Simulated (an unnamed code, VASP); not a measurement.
**One calculation of CuCl, two programs**

```
CELL_PARAMETERS angstrom
3.81818 0.00000 0.00000
-1.90909 3.30664 0.00000
0.00000 0.00000 6.32362
ATOMIC_POSITIONS crystal
Cu 0.66667 0.33333 0.87195
Cu 0.33333 0.66667 0.37195
Cl 0.66667 0.33333 0.50305
Cl 0.33333 0.66667 0.00305
```

The cell comes from a database or a generator and needn't be the stable form of this composition.

Alike in both runs: functional PBE; k mesh 12 × 12 × 6; occupations gaussian, width 0.02 eV; no spin polarisation.

The unnamed code relaxed the structure, and its values are those at the end. VASP's run is a single point on that final structure, the one shown.

```csv
,VASP,unnamed code
version,VASP 6.6.1,unnamed code
potentials or method,"VASP PAW PBE potentials, release 64 (Cu, Cl)","scalar-relativistic, plane waves, PAW"
plane-wave cutoff (eV),520,420
valence electrons in the cell,36,52
```

|  | VASP | unnamed code | unnamed code less VASP |
| --- | --- | --- | --- |
| gap on the k mesh at the Fermi level (eV) | 0.56 | 0.56 | -0.006 |
| least direct gap on the mesh (eV) | 0.56 | 0.56 | -0.006 |
| pressure (GPa) | 0.1 | 0.0 | -0.08 |

The two sets of potentials don't hold the same shells in valence.

A k mesh can miss the band edges. Expect the measured gap to be larger: semilocal functionals such as PBE lack the derivative discontinuity.
